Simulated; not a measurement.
**NbRu: what symmetry allows forces and stress to be**

```
CELL_PARAMETERS angstrom
3.00000 0.00000 0.00000
0.00000 3.00000 0.00000
0.00000 0.00000 3.38000
ATOMIC_POSITIONS crystal
Nb 0.00000 0.03000 0.00000
Ru 0.50000 0.50000 0.50000
```

Method: DFT PBE, scalar-relativistic, plane waves, PAW.

Cutoff 420 eV; k points 12×12×12 on the computed 2-atom cell (Γ-centred); Gaussian smearing, width 0.10 eV; no spin polarisation.

This distorted cell has space group Pmm2, with 4 operations.

**Question.** Without a calculation: in which directions can each atom feel a force?

**Answer.** A force must be left unchanged by every operation that keeps its atom in place, so it lies in the space that those operations leave fixed. Atoms that the group maps onto each other feel forces of one size.
| atom | site symmetry | operations at the site | equivalent to atom | allowed force (Cartesian) |
| --- | --- | --- | --- | --- |
| Nb1 | mm2 | 4 | 1 | along (0.00, 1.00, 0.00) |
| Ru2 | mm2 | 4 | 2 | along (0.00, 1.00, 0.00) |

That leaves 2 independent force components of 6, tied by 1 condition that the forces sum to zero, so 1 remains. A relaxation in this cell that keeps the symmetry moves the atoms in these directions alone.

**Question.** And the stress tensor?

**Answer.** It must be invariant under the point group, which leaves 3 independent components: yz, xz, xy vanish.

**Question.** Do the computed values obey this?

**Answer.** Yes. Forces (eV/Å):
```
Nb1  0.000 -0.483  0.000
Ru2  0.000  0.483  0.000
```

Stress (GPa, compression positive, xx yy zz yz xz xy): 14.85 13.64 12.23 0.00 0.00 0.00. The program imposes the same operations on density, forces and stress, so this confirms the analysis and is no independent test of the calculation.

Timing: the PBE single point behind this (2 atoms in its input) took 51 s on one thread (processor not recorded). The program was a development build.
